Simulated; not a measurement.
A generator proposed this cell of ZrSe3.

```
CELL_PARAMETERS angstrom
-3.15048 3.15048 3.15048
3.15048 -3.15048 3.15048
3.15048 3.15048 -3.15048
ATOMIC_POSITIONS crystal
Zr 0.00000 0.00000 0.00000
Se 0.00000 0.50000 0.50000
Se 0.50000 0.00000 0.50000
Se 0.50000 0.50000 0.00000
```

Level of theory: DFT PBE, scalar-relativistic, plane waves, PAW. Settings: cutoff 420 eV, Γ-centred mesh 4×4×4 on the computed 4-atom cell, Gaussian smearing of 0.10 eV; no spin polarisation.

Energies over the elements count from the elements' standard structures at the same level, with no fitted energy shifts.

Q: What does a single point on this coarse mesh give?

A: The pressure is -12.0 GPa (it wants to contract), the largest force is 0.00 eV/Å (symmetry fixes the atoms), and the energy is +0.18 eV/atom against the elements. The shortest distance is 3.15 Å.

Q: How much does it gain on relaxing, and where does it end?

A: Relaxing gains about 0.52 eV/atom (the start's value is from the coarse mesh, so the gain is rough) in 10 ionic steps and ends at −0.33 eV/atom on the finer mesh. The symmetry stays Im-3m (No. 229). The volume per atom shrinks by 28.7 %, from 31.3 to 22.3 Å³. The shortest distance goes from 3.15 Å (Zr–Se and Se–Se) to 2.81 Å (Zr–Se and Se–Se). Conventional cell: a = 5.629 Å. Around Zr lie 6 Se at 2.81 Å; around Se lie 2 Zr at 2.81 Å and 4 Se at 2.81 Å.

The last run used a 12×12×12 mesh for its 4-atom cell and Gaussian smearing of 0.10 eV. The reference form of Se is held partly by dispersion forces, which this level lacks. The relaxation can't lower the symmetry of the start. A structure relaxed within its symmetry needn't be a true minimum. Another cell of ZrSe3 relaxed alike, in P2_1/m (a cell as deposited in COD), lies 0.74 eV/atom lower, so this cell isn't the stable form at this level.

Wall-clock times, where recorded: PBE single point (2 runs, 4 atoms), 1.8 to 36 s each; PBE cell relaxation (3 runs, 4 to 8 atoms), 10 s to 3.1 min each. They ran on one thread of AMD EPYC 7R43 (Zen 3). Launch command: `dft run input.yaml --threads 1 --pin off --max-ram 2560MiB --backend cpu --events-out ev --progress --plain --runs-dir out`. Each time covers all that its run computed. The hosts were shared with other jobs. The program was a development build.
